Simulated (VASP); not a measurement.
# ZnGa2O4 (Fd-3m) in VASP: further runs

One crystal, ZnGa2O4, is run at these levels: PBEsol; tasks: relaxation of cell and atoms.

Program: VASP 6.6.1. These are calculated values, not measurements. Logs are shortened: lines on timing, memory, paths and dates and some standing lists are left out, and cuts for length are marked.

### 1 The structure

It takes space group Fd-3m (No. 227, cubic). The conventional cell has a = 8.342 Å, b = 8.342 Å, c = 8.342 Å, α = 90.00°, β = 90.00°, γ = 90.00°. Zn (site symmetry -43m) is surrounded by 4 O at 1.97 Å. Around Ga (site symmetry -3m) lie 6 O at 1.99 Å. O (site symmetry 3m) is surrounded by 1 Zn at 1.97 Å and 3 Ga at 1.99 Å.

The cell is a database's computed one.

### 2 Relaxation of cell and atoms, PBEsol

INCAR reads:

```
SYSTEM = ZnGa2O4
  PREC = Accurate
  ENCUT = 600
  EDIFF = 1E-6
  ISMEAR = 0
  SIGMA = 0.03
  LREAL = .False.
  LASPH = .True.
  NELM = 80
  ALGO = Normal
  ISIF = 3
  LWAVE = .False.
  LCHARG = .False.
  GGA = PS
  IBRION = 2
  NSW = 90
  EDIFFG = -0.01
  KPAR = 4
```

KPOINTS reads:

```
Automatic mesh
0
Gamma
  6 6 6
  0 0 0
```

POSCAR reads:

```
ZnGa2O4
1.0
    0.0000000000      4.1711888808      4.1711888808
    4.1711888808      0.0000000000      4.1711888808
    4.1711888808      4.1711888808      0.0000000000
Zn Ga O
2 4 8
Direct
    0.5000000000      0.5000000000      0.5000000000
    0.7500000000      0.7500000000      0.7500000000
    0.1250000000      0.1250000000      0.6250000000
    0.1250000000      0.6250000000      0.1250000000
    0.6250000000      0.1250000000      0.1250000000
    0.1250000000      0.1250000000      0.1250000000
    0.8865055100      0.3404834700      0.8865055100
    0.3634944900      0.3634944900      0.9095165300
    0.3634944900      0.3634944900      0.3634944900
    0.9095165300      0.3634944900      0.3634944900
    0.8865055100      0.8865055100      0.8865055100
    0.3404834700      0.8865055100      0.8865055100
    0.3634944900      0.9095165300      0.3634944900
    0.8865055100      0.8865055100      0.3404834700
```

Potentials or basis: VASP PAW PBE potentials, release 64 (Zn, Ga_d, O).

The run is started by

```bash
$ cat potpaw_PBE.64/Zn/POTCAR potpaw_PBE.64/Ga_d/POTCAR potpaw_PBE.64/O/POTCAR > POTCAR
$ mpirun -np 4 vasp_std > vasp.out
```

OUTCAR:

```text
SYSTEM = ZnGa2O4
   PREC = Accurate
   ENCUT = 600
   EDIFF = 1E-6
   ISMEAR = 0
   LREAL = .False.
   LASPH = .True.
   NELM = 80
   ISIF = 3
   GGA = PS
   IBRION = 2
   NSW = 90
   EDIFFG = -0.01

 ion  position               nearest neighbor table
   1  0.500  0.500  0.500-   8 1.97  10 1.97  13 1.97   9 1.97
   2  0.750  0.750  0.750-   7 1.97  12 1.97  14 1.97  11 1.97
   3  0.125  0.125  0.625-   7 1.99   9 1.99  10 1.99  11 1.99  12 1.99  13 1.99
   4  0.125  0.625  0.125-   8 1.99   9 1.99  10 1.99  11 1.99  12 1.99  14 1.99
   5  0.625  0.125  0.125-   7 1.99   8 1.99   9 1.99  11 1.99  13 1.99  14 1.99
   6  0.125  0.125  0.125-   7 1.99   8 1.99  10 1.99  12 1.99  13 1.99  14 1.99
   7  0.887  0.340  0.887-   2 1.97   3 1.99   5 1.99   6 1.99
   8  0.363  0.363  0.910-   1 1.97   4 1.99   5 1.99   6 1.99
   9  0.363  0.363  0.363-   1 1.97   3 1.99   4 1.99   5 1.99
  10  0.910  0.363  0.363-   1 1.97   3 1.99   4 1.99   6 1.99
  11  0.887  0.887  0.887-   2 1.97   3 1.99   4 1.99   5 1.99
  12  0.340  0.887  0.887-   2 1.97   3 1.99   4 1.99   6 1.99
  13  0.363  0.910  0.363-   1 1.97   3 1.99   5 1.99   6 1.99
  14  0.887  0.887  0.340-   2 1.97   4 1.99   5 1.99   6 1.99

  LATTYP: Found a face centered cubic cell.
 ALAT       =     8.3423777616

  Lattice vectors:

 A1 = (   0.0000000000,   4.1711888808,   4.1711888808)
 A2 = (   4.1711888808,   0.0000000000,   4.1711888808)
 A3 = (   4.1711888808,   4.1711888808,   0.0000000000)

Analysis of symmetry for initial positions (statically):
=====================================================================
 Subroutine PRICEL returns:
 Original cell was already a primitive cell.

 Routine SETGRP: Setting up the symmetry group for a
 face centered cubic supercell.

 Subroutine GETGRP returns: Found 48 space group operations
 (whereof 24 operations were pure point group operations)
 out of a pool of 48 trial point group operations.

The static configuration has the point symmetry T_d .
 The point group associated with its full space group is O_h .

Analysis of symmetry for dynamics (positions and initial velocities):
=====================================================================
 Subroutine PRICEL returns:
 Original cell was already a primitive cell.

 Routine SETGRP: Setting up the symmetry group for a
 face centered cubic supercell.

 Subroutine GETGRP returns: Found 48 space group operations
 (whereof 24 operations were pure point group operations)
 out of a pool of 48 trial point group operations.

The dynamic configuration has the point symmetry T_d .
 The point group associated with its full space group is O_h .

 Subroutine INISYM returns: Found 48 space group operations
 (whereof 24 operations are pure point group operations),
 and found     1 'primitive' translations

----------------------------------------------------------------------------------------

                                     Primitive cell

  volume of cell :     145.1475

  direct lattice vectors                    reciprocal lattice vectors
     0.000000000  4.171188881  4.171188881    -0.119869901  0.119869901  0.119869901
     4.171188881  0.000000000  4.171188881     0.119869901 -0.119869901  0.119869901
     4.171188881  4.171188881  0.000000000     0.119869901  0.119869901 -0.119869901

  length of vectors
     5.898951886  5.898951886  5.898951886     0.207620760  0.207620760  0.207620760

  position of ions in fractional coordinates (direct lattice)
     0.500000000  0.500000000  0.500000000
     0.750000000  0.750000000  0.750000000
     0.125000000  0.125000000  0.625000000
     0.125000000  0.625000000  0.125000000
     0.625000000  0.125000000  0.125000000
     0.125000000  0.125000000  0.125000000
     0.886505510  0.340483470  0.886505510
     0.363494490  0.363494490  0.909516530
     0.363494490  0.363494490  0.363494490
     0.909516530  0.363494490  0.363494490
     0.886505510  0.886505510  0.886505510
     0.340483470  0.886505510  0.886505510
     0.363494490  0.909516530  0.363494490
     0.886505510  0.886505510  0.340483470

  ion indices of the primitive-cell ions
   primitive index   ion index
                 1           1
                 2           2
                 3           3
                 4           4
                 5           5
                 6           6
                 7           7
                 8           8
                 9           9
                10          10
                11          11
                12          12
                13          13
                14          14

----------------------------------------------------------------------------------------

 KPOINTS: Automatic mesh

Automatic generation of k-mesh.
 Grid dimensions read from file:
 generate k-points for:    6    6    6

 Generating k-lattice:

  Cartesian coordinates                     Fractional coordinates (reciprocal lattice)
    -0.019978317  0.019978317  0.019978317     0.166666667  0.000000000  0.000000000
     0.019978317 -0.019978317  0.019978317     0.000000000  0.166666667  0.000000000
     0.019978317  0.019978317 -0.019978317     0.000000000  0.000000000  0.166666667

  Length of vectors
     0.034603460  0.034603460  0.034603460

  Shift w.r.t. Gamma in fractional coordinates (k-lattice)
     0.000000000  0.000000000  0.000000000

 Subroutine IBZKPT returns following result:
 ===========================================

 Found     16 irreducible k-points:

 Following reciprocal coordinates:
            Coordinates               Weight
  0.000000  0.000000  0.000000      1.000000
  0.166667  0.000000  0.000000      8.000000
  0.333333  0.000000  0.000000      8.000000
  0.500000  0.000000  0.000000      4.000000
  0.166667  0.166667  0.000000      6.000000
  0.333333  0.166667  0.000000     24.000000
[... 8 lines left out ...]
 -0.333333  0.333333  0.166667     24.000000
 -0.333333  0.500000  0.166667     12.000000
   k-points           NKPTS =     16   k-points in BZ     NKDIM =     16   number of bands    NBANDS=     74
   number of dos      NEDOS =    301   number of ions     NIONS =     14
   total plane-waves  NPLWV = 110592
   dimension x,y,z NGX =    48 NGY =   48 NGZ =   48
   dimension x,y,z NGXF=    96 NGYF=   96 NGZF=   96
   ions per type =               2   4   8
   NGX,Y,Z   is equivalent  to a cutoff of  13.53, 13.53, 13.53 a.u.
   NGXF,Y,Z  is equivalent  to a cutoff of  27.05, 27.05, 27.05 a.u.
 SYSTEM =  ZnGa2O4
   PREC   = accura    normal or accurate (medium, high low for compatibility)
   ISTART =      0    job   : 0-new  1-cont  2-samecut
   ICHARG =      2    charge: 1-file 2-atom 10-const
   ISPIN  =      1    spin polarized calculation?
   LNONCOLLINEAR =      F non collinear calculations
   LSORBIT =      F    spin-orbit coupling
   LASPH  =      T    aspherical Exc in radial PAW
   ENCUT  =  600.0 eV  44.10 Ry    6.64 a.u.  11.78 11.78 11.78*2*pi/ulx,y,z
   NELM   =     80;   NELMIN=  2; NELMDL= -5     # of ELM steps
   EDIFF  = 0.1E-05   stopping-criterion for ELM
   LREAL  =      F    real-space projection
   EDIFFG = -.1E-01   stopping-criterion for IOM
   NSW    =     90    number of steps for IOM
   IBRION =      2    ionic relax: 0-MD 1-quasi-New 2-CG
   NFREE  =      1    steps in history (QN), initial steepest desc. (CG)
   ISIF   =      3    stress and relaxation
   ISYM   =      2    0-nonsym 1-usesym 2-fastsym
   POTIM  = 0.5000    time-step for ionic-motion
   TEBEG  =    0.0;   TEEND  =   0.0 temperature during run
   PSTRESS=    0.0 pullay stress
   NELECT =     124.0000    total number of electrons
   NUPDOWN=      -1.0000    fix difference up-down
   EMIN   =  10.00;   EMAX   =-10.00  energy-range for DOS
   EFERMI =   0.00;   METHOD = LEGACY
   ISMEAR =     0;   SIGMA  =   0.03  broadening in eV -4-tet -1-fermi 0-gaus
   EFERMI_NEDOS =   21; number of points for ismear=-14 and -15
   IALGO  =     38    algorithm
   IMIX   =      4    mixing-type and parameters
     AMIX     =   0.40;   BMIX     =  1.00
     AMIX_MAG =   1.60;   BMIX_MAG =  1.00
  volume/ion in A,a.u.               =      10.37        69.96
  Fermi-wavevector in a.u.,A,eV,Ry     =   1.553384  2.935470 32.830890  2.413002
  Thomas-Fermi vector in A             =   2.657623
   LORBIT       =      0    0 simple, 1 ext, 2 COOP (PROOUT), +10 PAW based schemes
   GGA     = PS    functional components
   LHFCALC =     F    Hartree Fock is set to
   AEXX    =    0.0000 exact exchange contribution
   IVDW    =     0    specifies the selected vdW correction
   LEPSILON=     F    determine dielectric tensor
   LRPA    =     F    only Hartree local field effects (RPA)
 conjugate gradient relaxation of ions
 non-spin polarized calculation
 Gauss-broadening in eV      SIGMA  =   0.03
  energy-cutoff  :      600.00
  volume of cell :      145.15
 maximum number of plane-waves:      4909
   NGX = 23   NGY = 23   NGZ = 23

--------------------------------------- Ionic step        1  -------------------------------------------

 number of electron     123.9999983 magnetization

 Free energy of the ion-electron system (eV)
  ---------------------------------------------------
  ext. energy  EPLUGINS =         0.00000000
  ---------------------------------------------------
  free energy    TOTEN  =       -84.13240940 eV

  energy without entropy =      -84.13240940  energy(sigma->0) =      -84.13240940

------------------------ aborting loop because EDIFF is reached ----------------------------------------

  FORCE on cell =-STRESS in cart. coord.  units (eV):
  Direction    XX          YY          ZZ          XY          YZ          ZX
  --------------------------------------------------------------------------------------
  -------------------------------------------------------------------------------------
  Total        0.4466676      0.4466676      0.4466676      0.0000000      0.0000000     -0.0000000
  in kB        4.9304379      4.9304379      4.9304379      0.0000000      0.0000000     -0.0000000
  external PRESSURE =       4.9304379 kB  Pullay stress =       0.0000000 kB
[... 81 lines left out ...]
  energy  without entropy=      -84.1326564508  energy(sigma->0) =      -84.13265645

--------------------------------------- Ionic step        3  -------------------------------------------

 number of electron     123.9999985 magnetization

 Free energy of the ion-electron system (eV)
  ---------------------------------------------------
  ext. energy  EPLUGINS =         0.00000000
  ---------------------------------------------------
  free energy    TOTEN  =       -84.13339273 eV

  energy without entropy =      -84.13339273  energy(sigma->0) =      -84.13339273

 E-fermi :   3.1935     XC(G=0): -11.9655

 val. band max:        2.9682619200   @ k =  -0.3333   0.1667   0.0000
 cond. band min:       5.4596337761   @ k =   0.0000   0.0000   0.0000
 fundamental gap:      2.4913718561
 Fermi energy:         3.1935388826

 k-point     1 :       0.0000    0.0000    0.0000
  band No.  band energies     occupation
      1     -15.6979      2.00000
      2     -14.1946      2.00000
      3     -14.0159      2.00000
      4     -14.0159      2.00000
      5     -14.0159      2.00000
      6     -13.7849      2.00000
[... 1262 lines left out ...]
  FREE ENERGIE OF THE ION-ELECTRON SYSTEM (eV)
  ---------------------------------------------------
  free  energy   TOTEN  =       -84.1333927274 eV

  energy  without entropy=      -84.1333927274  energy(sigma->0) =      -84.13339273

 reached required accuracy - stopping structural energy minimisation
```

Wall time 2.8 min (4 MPI ranks of Intel Xeon Platinum 8488C (Sapphire Rapids), shared host); peak memory 0.44 GiB.

What came out:

```yaml
Free_energy: -84.1334 eV
Relaxed_volume: 10.39 Å³/atom
Relaxed_cell: a = 5.904 Å, b = 5.904 Å, c = 5.904 Å, α = 60.00°, β = 60.00°, γ = 60.00°
Space_group_after_relaxing_to_0.05_Å: Fd-3m (No. 227)
Energy_gained_by_relaxing: 0.1 meV/atom
Ionic_steps: 3
Pressure_after_relaxing: 0.0 GPa
Largest_force_after_relaxing: 0.006 eV/Å
Band_gap_on_the_k_mesh: 2.49 eV, indirect (least direct gap 2.67 eV)
```

Forces on the atoms (eV/Å):
```
Zn   0.000  0.000  0.000
Zn   0.000  0.000  0.000
Ga   0.000  0.000  0.000
Ga   0.000  0.000  0.000
Ga   0.000  0.000  0.000
Ga   0.000  0.000  0.000
O    0.003 -0.003  0.003
O   -0.003 -0.003  0.003
O    0.003  0.003  0.003
O    0.003 -0.003 -0.003
O   -0.003 -0.003 -0.003
O   -0.003  0.003  0.003
O   -0.003  0.003 -0.003
O    0.003  0.003 -0.003
```

Step by step:
```csv
step,energy change (eV),largest force (eV/Å),pressure (GPa),volume (Å³)
1,0.0000,0.0633,0.49,145.15
2,-0.0002,0.0442,-0.56,145.82
3,-0.0010,0.0057,-0.03,145.51
```

Final structure:
```
Zn Ga O
1.0
     0.00000    4.17469    4.17469
     4.17469    0.00000    4.17469
     4.17469    4.17469    0.00000
Zn Ga O
2 4 8
Direct
  0.50000 0.50000 0.50000
  0.75000 0.75000 0.75000
  0.12500 0.12500 0.62500
  0.12500 0.62500 0.12500
  0.62500 0.12500 0.12500
  0.12500 0.12500 0.12500
  0.88639 0.34083 0.88639
  0.36361 0.36361 0.90917
  0.36361 0.36361 0.36361
  0.90917 0.36361 0.36361
  0.88639 0.88639 0.88639
  0.34083 0.88639 0.88639
  0.36361 0.90917 0.36361
  0.88639 0.88639 0.34083
```

Caveat: the PAW data sets were made with another functional, which shifts forces and pressure a little. A k mesh can miss the band edges.

(Part 1 of 2 ends here.)
